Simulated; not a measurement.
# CdHg2 under changes of volume

One of the cells (25.242 Å³/atom); the others are scaled copies at fixed shape and fractional positions:

```
Hg Cd
1.0
    -2.05287    2.05287    4.49223
     2.05287   -2.05287    4.49223
     2.05287    2.05287   -4.49223
Hg Cd
2 1
Direct
  0.66672 0.66672 0.00000
  0.33328 0.33328 0.00000
  0.00000 0.00000 0.00000
```

The cell comes from a database or a generator and needn't be the stable form of this composition.

```yaml
Program: an electronic-structure code
Functional: PBE
Potentials_or_basis: built-in PAW
Cutoff: "420 eV (not typed: the program's choice for these potentials)"
k_mesh: 9 × 9 × 9
Occupations: fermi-dirac, width 0.05 eV
Spin: no spin polarisation
```

| volume (Å³/atom) | energy over the lowest point (meV/atom) | pressure (GPa) | largest force (eV/Å) |
| --- | --- | --- | --- |
| 23.727 | 6.85 | 1.8 | 0.012 |
| 24.232 | 2.48 | 1.0 | 0.010 |
| 24.737 | ? | ? | ? |
| 25.242 | 0.00 | -0.1 | 0.004 |
| 25.747 | 1.03 | -0.5 | 0.000 |
| 26.252 | 3.13 | -0.8 | 0.004 |
| 26.756 | 6.11 | -1.1 | 0.008 |

What does the run at 24.737 Å³/atom give?

Energy over the lowest point 0.35 meV/atom; pressure 0.4 GPa; largest force 0.007 eV/Å.

Worked out: A Birch-Murnaghan fit of order 3 (a polynomial in V^(-2/3)) to the other rows has its minimum at 25.11 Å³/atom with B0 = V·E''(V) = 24 GPa (rough, since the energies scatter) at fixed shape and positions, which overstates the stiffness. It gives 0.35 meV/atom at 24.737 Å³/atom, against the run's 0.35, and -dE/dV = 0.4 GPa, against 0.4.

Energies are extrapolated to zero smearing.

Time and hardware: 7 timed runs behind this (PBE single point; inputs of 3 atoms) needed 4.2 to 6.5 s of wall time each (median 4.5 s), on 2 threads of Arm Neoverse V2. Launch command: `dft run input.yaml --threads 2 --pin off --max-ram 5120MiB --backend cpu --events-out ev --progress --plain --runs-dir out`. The hosts were shared, so the times are rough. The program was a development build.
